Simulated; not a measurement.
The system is CsI.

```
CELL_PARAMETERS angstrom
0.00000 3.85230 3.85230
3.85230 0.00000 3.85230
3.85230 3.85230 0.00000
ATOMIC_POSITIONS crystal
Cs 0.00000 0.00000 0.00000
I 0.50000 0.50000 0.50000
```

The cell comes from a database or a generator and needn't be the stable form of this composition.

The cell isn't the ideal one: volume scaled by 0.96.

* Program: an electronic-structure code
* Task: relaxation of cell and atoms
* Functional: PBE
* Potentials or basis: all-electron LAPW, scalar-relativistic
* Basis error allowed: 0.001 eV/atom
* k mesh: 6 × 6 × 6
* Occupations: gaussian, width 0.01 eV
* Spin: no spin polarisation

At the start: volume 57.17 Å³/atom.

Task: How do energy, volume and symmetry change on relaxing?

Result: Over 4 steps the energy falls by 5.6 meV/atom and the volume is 60.35 Å³/atom (+5.6 %); space group Fm-3m (No. 225, to 0.05 Å).

Step by step:
| step | energy change (eV) | largest force (eV/Å) | volume (Å³) |
| --- | --- | --- | --- |
| 1 | 0.0000 | 0.0000 | 114.34 |
| 2 | -0.0065 | 0.0000 | 116.63 |
| 3 | -0.0113 | 0.0000 | 120.70 |
| 4 | -0.0112 | 0.0000 | 120.70 |

Final structure:
```
Cs I
1.0
     0.00000    3.92248    3.92248
     3.92248    0.00000    3.92248
     3.92248    3.92248    0.00000
Cs I
1 1
Direct
  0.00000 0.00000 0.00000
  0.50000 0.50000 0.50000
```

Time and hardware: the PBE cell relaxation behind this (2 atoms in its input) took 8.3 s (wall time) on one thread of Arm Neoverse V2, with a peak memory of 0.26 GiB. Command: `dft run input.yaml --threads 1 --pin off --max-ram 3072MiB --backend cpu --events-out ev --progress --plain --runs-dir out`. The host was shared, so the time is rough. The program was a development build.
